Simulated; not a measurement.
**H₂O, a database entry at a rescaled volume**

```yaml
crystal:
  lattice:
    - [4.49525, 0.00000, 0.00000]
    - [2.24763, -3.89314, 0.00000]
    - [0.00000, 0.00000, -7.31718]
  atoms:
    - { symbol: O, position: [0.66480, 0.67040, 0.93690] }
    - { symbol: O, position: [0.33520, 0.32960, 0.43690] }
    - { symbol: O, position: [0.32550, 0.34900, 0.06310] }
    - { symbol: O, position: [0.67450, 0.65100, 0.56310] }
    - { symbol: H, position: [0.66360, 0.67280, 0.80370] }
    - { symbol: H, position: [0.33640, 0.32720, 0.30370] }
    - { symbol: H, position: [0.53630, 0.92740, 0.98170] }
    - { symbol: H, position: [0.46370, 0.07260, 0.48170] }
    - { symbol: H, position: [0.45140, 0.45040, 0.01830] }
    - { symbol: H, position: [0.54860, 0.54960, 0.51830] }
    - { symbol: H, position: [0.09820, 0.45040, 0.01830] }
    - { symbol: H, position: [0.90180, 0.54960, 0.51830] }
```

Level: r2SCAN, no spin polarisation; 500 eV; 7×7×4 Γ-centred mesh; fermi-dirac occupations (width 0.1 eV); the program, fixed geometry.

Q: Give the Bader charges.

A: Bader charges in e: H +0.62 to +0.65, O -1.30 to -1.26. In the mean H gives up most and O takes most.

Q: Is it stable against the elements?

A: -1.01 eV an atom against the elements' usual phases (free molecules for gases, crystals otherwise, with no correction for O₂ or N₂), so it is bound against them; other compounds may still compete. Relaxing would lower it.

Q: What is the band gap?

A: The gap is 6.02 eV, indirect (the least direct gap found is 6.11 eV).

Q: What does the stress say?

A: The pressure is 0.4 GPa (compression positive), so with the atoms held at these fractions the cell is close to zero pressure; the forces are large, so a full relaxation may end otherwise. The principal stresses -4.5, 1.2, 4.5 GPa differ, so its shape would change too.

Q: Where is the largest force?

A: The largest is on O3 (and as large on other atoms): 2.82 eV/Å, components (0.00, 2.37, -1.53). It makes 123° with the line to a nearest neighbour, H11 at 0.95 Å.

Q: Which orbitals make up the band edges?

A: Within 0.7 eV of the edges, the states project mainly on O p (99 %) below the gap and on H s (60 %) and O s (21 %) above it.

Origin: a database entry at a rescaled volume. Caveats: the exchange-correlation potential is rough where the density is thin; forces this large suggest misplaced atoms in the database entry; atoms or cell far from equilibrium.

Cost: the run behind this (12 atoms in its input) took 3.6 min of wall time on one thread (processor not recorded). The program was a development build.
